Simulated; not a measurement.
## Does relaxation matter for the field gradients of Sr₂Si?

Start: a structure deposited in the COD, taken as it stands.

Space group Pnma (No. 62); a = 8.1300, b = 5.1600, c = 9.5400 Å.

| site | Wyckoff | site symmetry | x | y | z |
| --- | --- | --- | --- | --- | --- |
| Sr1 | 4c | .m. | 0.8470 | 0.2500 | 0.0770 |
| Sr5 | 4c | .m. | 0.9810 | 0.2500 | 0.6750 |
| Si | 4c | .m. | 0.2460 | 0.2500 | 0.1030 |

One atom of each set is listed.

The numbers come from a DFT calculation (PBE, plane waves and PAW, scalar-relativistic, 420 eV cutoff, Γ-centred 4×6×3 k-points, Fermi–Dirac smearing 0.02 eV).

The largest force at the start is 0.047 eV/Å. Relaxing the ions at fixed cell moves them by 0.021 Å at most (atom 4, Sr) and 0.016 Å rms. End positions:

Sr1 (0.8493, 0.2500, 0.0781)
Sr5 (0.9807, 0.2500, 0.6740)
Si (0.2465, 0.2500, 0.1016)

```
site  moved (Å)                                             first shell before                                              first shell after  V_zz before (10²¹ V/m²)  η before
 Sr1      0.021                                            4 Si at 3.16–3.25 Å                                            4 Si at 3.17–3.24 Å                     3.05      0.16
 Sr5      0.010  3 Si at 3.27–3.47 Å; also 5 Sr at 3.77–3.83 Å, 2 Si at 3.81 Å  3 Si at 3.25–3.47 Å; also 5 Sr at 3.76–3.84 Å, 2 Si at 3.83 Å                     2.38      0.48
  Si      0.014                                            9 Sr at 3.16–3.81 Å                                            9 Sr at 3.17–3.83 Å                     0.38      0.36
```

**Question.** What are V_zz and η after the relaxation?

**Answer.** 

| site | V_zz after | η after | change of V_zz |
| --- | --- | --- | --- |
| Sr1 | 2.77 | 0.19 | -0.28 |
| Sr5 | 2.28 | 0.54 | -0.10 |
| Si | 0.31 | 0.32 | -0.07 |

The largest change of V_zz is on Sr1, from 3.05 to 2.77. In per cent, |V_zz| changes by -9 to -4 on Sr (all sites that start above 0.5).

Without spin–orbit coupling (the program notes it for Sr) the gradients can shift by some per cent, and by up to a factor of two, as the program warns. With a gap of 0.4 eV on this mesh, small gradients can still move by 0.1 × 10²¹ V/m² or more as the k-mesh gets denser.

Of two timed runs behind this (inputs of 12 atoms), the shorter needed 46 s of wall time and the longer 1.8 min, on one thread of Intel Xeon Platinum 8259CL (Skylake/Cascade Lake). Launch command: `dft run input.yaml --threads 1 --pin off --max-ram 2560MiB --backend cpu --events-out ev --progress --plain --runs-dir out`. The hosts were shared, and the program was a development build.
